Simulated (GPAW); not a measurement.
Crystal: TaN.

```xyz
2
Lattice="0.0000 2.2113 2.2113 2.2113 0.0000 2.2113 2.2113 2.2113 0.0000" Properties=species:S:1:pos:R:3 pbc="T T T"
Ta    2.2113    2.2113    2.2113
N     0.0000    0.0000    0.0000
```

The cell comes from a database or a generator and needn't be the stable form of this composition.

```yaml
Program: GPAW 26.7.0
Task: relaxation of cell and atoms
Functional: PBEsol
Potentials_or_basis: PAW data sets generated in the run's folder for this functional
Cutoff: 800 eV
Basis: pw
k_mesh: 10 × 10 × 10
Occupations: fermi-dirac, width 0.05 eV
Spin: no spin polarisation
```

At the start: pressure -11.1 GPa; volume 10.81 Å³/atom.

Problem. Where does the relaxation end?

Solution. Over 3 steps the energy falls by 11.2 meV/atom and the volume is 10.45 Å³/atom (-3.3 %); space group Fm-3m (No. 225, to 0.05 Å).

Step by step:
```tsv
step	energy change (eV)	largest force (eV/Å)	pressure (GPa)	volume (Å³)
1	0.0000	0.0000	-11.09	21.63
2	-0.0170	0.0000	-5.94	21.28
3	-0.0224	0.0000	0.25	20.90
```

Final structure:
```cif
data_structure
_symmetry_space_group_name_H-M 'P 1'
_symmetry_Int_Tables_number 1
_cell_length_a 3.0921
_cell_length_b 3.0921
_cell_length_c 3.0921
_cell_angle_alpha 60.000
_cell_angle_beta 60.000
_cell_angle_gamma 60.000
_cell_volume 20.90
loop_
_atom_site_label
_atom_site_type_symbol
_atom_site_fract_x
_atom_site_fract_y
_atom_site_fract_z
_atom_site_occupancy
Ta1 Ta 0.50000 0.50000 0.50000 1
N1 N 0.00000 0.00000 0.00000 1
```

Caveat: the real-space grid changes only in steps as the cell moves.

Cost: the PBEsol cell relaxation behind this (2 atoms in its input) took 53 s of wall time on one thread of Arm Neoverse V2. The host was shared with other jobs, which can slow a run.
